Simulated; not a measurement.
**Relativistic treatment of TiNi**

```xyz
2
Lattice="2.9881 0.0000 0.0000 0.0000 2.9881 0.0000 0.0000 0.0000 2.9881" Properties=species:S:1:pos:R:3 pbc="T T T"
Ti    1.4940    1.4940    1.4940
Ni    0.0000    0.0000    0.0000
```

Atoms are numbered in the order listed.

The cell is the one relaxed in the Materials Project (mp-571), not relaxed further here; entries there can be hypothetical.

Spin polarisation is left out, and whether a magnetic state lies lower isn't shown here.

One fixed cell is solved with r²SCAN by LAPW (all electrons) under different relativistic treatments. Pressure is positive in compression.

Numerical set-up: a Γ-centred 14×14×14 k mesh, Fermi–Dirac smearing of 0.05 eV, basis error target 1 meV/atom, no spin polarisation.

Task: One of the runs gave P (GPa) = 2.34, lowest level at Γ above −25 eV, from the valence-band top or, without a gap, the Fermi level (eV) = -8.07. Which setting was it?
A. non-relativistic
B. scalar-relativistic

Result: A. The full set:
```csv
setting,P (GPa),"lowest level at Γ above −25 eV, from the valence-band top or, without a gap, the Fermi level (eV)"
scalar-relativistic,0.10,-8.34
non-relativistic,2.34,-8.07
```

Timing: of two timed runs behind this (inputs of 2 atoms), the shorter needed 19 s of wall time and the longer 27 s, on one thread (processor not recorded). Launch command: `dft run input.yaml --threads 1 --pin off --max-ram 2048MiB --backend cpu --events-out ev --progress --plain --runs-dir out`. The program was a development build.
